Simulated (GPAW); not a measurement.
Ti3Sn: band structure with PBEsol

Ti3Sn:

```
Sn Ti
1.0
     4.15693    0.00000    0.00000
     0.00000    4.15693    0.00000
     0.00000    0.00000    4.15693
Sn Ti
1 3
Direct
  0.00000 0.00000 0.00000
  0.00000 0.50000 0.50000
  0.50000 0.00000 0.50000
  0.50000 0.50000 0.00000
```

Measurements of this composition are mostly on another form, of space group No. 194.

| Item | Value |
| --- | --- |
| Program | GPAW 26.7.0 |
| Task | band structure |
| Functional | PBEsol |
| Potentials or basis | PAW data sets generated in the run's folder for this functional |
| Cutoff | 600 eV |
| Basis | pw |
| k mesh | 7 × 7 × 7 |
| Occupations | fermi-dirac, width 0.05 eV |
| Spin | no spin polarisation |
| Maxiter | 150 |
| Band path | GXMGRX,MR |
| Band points | 100 |

* Pressure: -4.1 GPa
* Band gap along the path: none (metal or under the smearing width)

Levels at the corners of the path, in eV from the Fermi level:
| point | band 21 | band 22 | band 23 | band 24 | band 25 | band 26 | band 27 | band 28 | band 29 | band 30 |
| --- | --- | --- | --- | --- | --- | --- | --- | --- | --- | --- |
| Γ | -1.79 | -1.11 | -1.11 | -1.11 | -0.42 | -0.42 | -0.42 | 1.51 | 1.51 | 1.51 |
| X | -2.05 | -1.86 | -0.69 | -0.54 | 0.36 | 0.36 | 0.57 | 0.83 | 1.57 | 1.59 |
| M | -2.33 | -1.58 | -0.47 | -0.36 | -0.36 | 0.53 | 0.53 | 1.32 | 1.32 | 1.45 |
| Γ | -1.79 | -1.11 | -1.11 | -1.11 | -0.42 | -0.42 | -0.42 | 1.51 | 1.51 | 1.51 |
| R | -2.53 | -1.97 | -1.97 | -1.97 | 0.48 | 0.48 | 0.48 | 0.59 | 1.57 | 1.57 |
| X | -2.05 | -1.86 | -0.69 | -0.54 | 0.36 | 0.36 | 0.57 | 0.83 | 1.57 | 1.59 |
| M | -2.33 | -1.58 | -0.47 | -0.36 | -0.36 | 0.53 | 0.53 | 1.32 | 1.32 | 1.45 |
| R | -2.53 | -1.97 | -1.97 | -1.97 | 0.48 | 0.48 | 0.48 | 0.59 | 1.57 | 1.57 |

Wall time 2.6 min on 1 thread of Arm Neoverse V2, with other jobs on the host, peak memory 0.54 GiB.

Caveat: spin-orbit coupling is left out, which moves the levels of the heavy elements.
